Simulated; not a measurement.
## Energy ranking of Cr3C2 structures

All numbers below come from DFT PBE, scalar-relativistic, plane waves, PAW. Settings: cutoff 420 eV, Γ-centred meshes spaced at most about 0.3 Å⁻¹, and about 0.25 Å⁻¹ or finer for metals (2π included), Gaussian smearing. Spin is collinear in cells that carry moments; the others ran without spin or lost their moments.

The zero of energy is the elements' standard structures at the same level; no fitted shifts are applied.

These are static total energies at zero pressure. Only the structures computed here compete, so a lower one can exist. A magnetic state wasn't ruled out in cells without spin, among them Cmcm. The reference form of C is held partly by dispersion forces, which this level lacks. The magnetic state reached may not be the lowest.

Invented guesses and database cells were relaxed alike, and ends that match in structure, energy and magnetic state were merged. ΔE counts from the first row. Coordination counts C atoms around Cr (those within 1.25 times the shortest such distance or 1.15 times the sum of covalent radii; a plus sign parts nearer from farther groups; a slash parts the counts of unlike sites). The ends were matched against large subsets of the Crystallography Open Database and the Materials Project, so a missing match doesn't prove that a structure is unreported.

```json
{"#": "1", "reached from": "a Materials Project cell", "type and space group": "Cmcm (No. 63)", "atoms": "10", "Å³/atom": "8.9", "coordination": "Cr 4/4+1", "ΔE (meV/atom)": "0", "gap on mesh (eV)": "0.00", "moments": "none", "in databases": "Materials Project"}
{"#": "2", "reached from": "random cell", "type and space group": "P4/mmm (No. 123)", "atoms": "5", "Å³/atom": "9.2", "coordination": "Cr 4/8", "ΔE (meV/atom)": "496", "gap on mesh (eV)": "0.00", "moments": "parallel, 2.3 μB", "in databases": "no match"}
{"#": "3", "reached from": "random cell", "type and space group": "P6/mmm (No. 191)", "atoms": "5", "Å³/atom": "12.8", "coordination": "Cr 2/6", "ΔE (meV/atom)": "1076", "gap on mesh (eV)": "0.00", "moments": "parallel, 2.3 μB, with smaller opposite ones on Cr", "in databases": "no match"}
{"#": "4", "reached from": "random cell", "type and space group": "Pm-3m (No. 221)", "atoms": "5", "Å³/atom": "10.3", "coordination": "Cr 2", "ΔE (meV/atom)": "1087", "gap on mesh (eV)": "0.00", "moments": "opposed, 0.5 μB", "in databases": "no match"}
```

The lowest: Space group Cmcm (No. 63), orthorhombic, a = 2.815 Å, b = 9.205 Å, c = 6.900 Å. Cr on a site of symmetry m2m has 4 C at 1.95 Å; Cr on a site of symmetry m has 2 C at 1.99 Å, 2 C at 2.14 Å, 1 C at 2.41 Å and 3 Cr at 2.48–2.61 Å; C on a site of symmetry m2m is surrounded by 2 Cr at 1.95 Å, 4 Cr at 2.14 Å and 2 Cr at 2.41 Å; around C on a site of symmetry 2/m lie 6 Cr at 1.95–1.99 Å. Its energy over the elements is −0.09 eV/atom. It lies below the elements, which doesn't yet make it stable against other compounds or structures. The Crystallography Open Database (COD) lists this formula in space group No. 62, and no cell compared here matches those entries.

```xyz
10
Lattice="1.4077 -4.6025 0.0000 1.4077 4.6025 0.0000 0.0000 0.0000 6.9003" Properties=species:S:1:pos:R:3 pbc="T T T"
Cr    1.4077   -0.9166    5.1752
Cr    1.4077   -3.2884    6.4158
Cr    1.4077    0.9166    1.7251
Cr    1.4077    3.2884    0.4845
Cr    1.4077   -3.2884    3.9346
Cr    1.4077    3.2884    2.9656
C     1.4077    2.3386    5.1752
C     1.4077   -2.3386    1.7251
C     1.4077    0.0000    0.0000
C     1.4077    0.0000    3.4501
```

The second: Space group P4/mmm (No. 123), tetragonal, a = 3.314 Å, c = 4.204 Å. Cr on a site of symmetry mmm is surrounded by 4 C at 2.15 Å, 4 Cr at 2.34 Å and 4 Cr at 2.68 Å; around Cr on a site of symmetry 4/mmm lie 8 C at 2.45 Å and 8 Cr at 2.68 Å; around C lie 1 C at 1.45 Å, 4 Cr at 2.15 Å and 4 Cr at 2.45 Å. Counting C atoms around Cr, the first has Cr 4/4+1 and the second has Cr 4/8. The second holds C–C pairs (shortest 1.45 Å); in the first the shortest C–C distance is 2.82 Å. Cells relaxed within their symmetry can be saddle points. Some candidate types were left out of the draw beforehand, so a known form may be missing.
